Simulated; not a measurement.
Single points with PBE, PAW, spin-restricted, at the geometries given.

**Question.** Rank them by band gap on the k mesh, smallest first (a metal counts as zero).
A.
Ga2Pt (420 eV, 6×6×12 mesh on the cell that ran, as a rule the primitive one, gaussian 0.1309 eV)
Space group Pnnm (No. 58). a = 5.731 Å, b = 6.146 Å, c = 2.890 Å, α = 90.00°, β = 90.00°, γ = 90.00°
| atom | site | symmetry | x | y | z |
| --- | --- | --- | --- | --- | --- |
| Pt | 2a | ..2/m | 0.0000 | 0.0000 | 0.0000 |
| Ga | 4g | ..m | 0.1700 | 0.6250 | 0.0000 |
B.
LuBi2BrO4 (420 eV, 7×7×3 mesh on the cell that ran, as a rule the primitive one, fermi-dirac 0.1 eV)
```cif
data_structure
_symmetry_space_group_name_H-M 'P4/mmm'
_symmetry_Int_Tables_number 123
_cell_length_a 3.8765
_cell_length_b 3.8765
_cell_length_c 9.1265
_cell_angle_alpha 90.000
_cell_angle_beta 90.000
_cell_angle_gamma 90.000
_cell_volume 137.14
loop_
_atom_site_label
_atom_site_type_symbol
_atom_site_symmetry_multiplicity
_atom_site_Wyckoff_symbol
_atom_site_fract_x
_atom_site_fract_y
_atom_site_fract_z
_atom_site_occupancy
O1 O 4 i 0.50000 0.00000 0.84700 1
Br1 Br 1 b 0.00000 0.00000 0.50000 1
Lu1 Lu 1 a 0.00000 0.00000 0.00000 1
Bi1 Bi 2 h 0.50000 0.50000 0.72650 1
```
C.
K4BeP2 (420 eV, 6×6×6 mesh on the cell that ran, as a rule the primitive one, fermi-dirac 0.1 eV)
Space group R-3m:H (No. 166). a = 5.558 Å, b = 5.558 Å, c = 24.999 Å, α = 90.00°, β = 90.00°, γ = 120.00°
```tsv
atom	site	symmetry	x	y	z
P	6c	3m	0.0000	0.0000	0.0789
K	6c	3m	0.3333	0.6667	0.0433
K	6c	3m	0.0000	0.0000	0.2086
Be	3a	-3m	0.0000	0.0000	0.0000
```

**Answer.** A (metal), C (1.20 eV), B (1.39 eV).

Origins: LuBi2BrO4, a known structure type with other elements, at an estimated volume; K4BeP2, a database entry at a rescaled volume; Ga2Pt, a known structure type with other elements, at an estimated volume. Caveats for one or more cells: no spin-orbit coupling, which can shift this gap by tenths of an eV.

Cost: 3 timed runs behind this (inputs of 6 to 8 atoms) took 66 to 99 s of wall time each, on one thread (processor not recorded). The program was a development build.
